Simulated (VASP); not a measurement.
A run of VASP 6.6.1:

File INCAR:

```
SYSTEM = HfRu
PREC     = Accurate       ! precision mode
ENCUT    = 520            ! plane-wave cutoff, eV
EDIFF    = 1E-6           ! SCF threshold, eV
ISMEAR   = -1             ! smearing method
SIGMA    = 0.1            ! smearing width, eV
LREAL    = .False.        ! projectors in reciprocal space
LASPH    = .True.         ! aspherical terms in the spheres
NELM     = 100            ! most SCF steps
ALGO     = Fast           ! electronic algorithm
ISIF     = 2              ! what is computed and relaxed
LWAVE    = .False.        ! write WAVECAR
LCHARG   = .False.        ! write CHGCAR
GGA      = PE             ! functional
NBANDS   = 19             ! bands
```

Contents of KPOINTS:

```
Automatic mesh
0
Gamma
  10 10 10
  0 0 0
```

POSCAR

```
HfRu
1.0
    3.1563085199      0.0000000000      0.0000000000
    0.0000000000      3.1563085199      0.0000000000
    0.0000000000      0.0000000000      3.1563085199
Ru Hf
1 1
Direct
    0.5000000000      0.5000000000      0.5000000000
    0.0000000000      0.0000000000      0.0000000000
```

Potentials or basis: VASP PAW PBE potentials, release 64 (Ru_pv, Hf_pv).

Run with:

```console
$ cat potpaw_PBE.64/Ru_pv/POTCAR potpaw_PBE.64/Hf_pv/POTCAR > POTCAR
$ mpirun -np 1 vasp_std > vasp.out
```

Hardware: 1 thread of Intel(R) Xeon(R) Platinum 8488C (Sapphire Rapids), on a shared host.

Task: Estimate the wall time of this run.

Result: It took 12 s on 1 thread of Intel(R) Xeon(R) Platinum 8488C (Sapphire Rapids), with other jobs on the host, peak memory 0.16 GiB. Counts: scf iterations 14, k points 56.
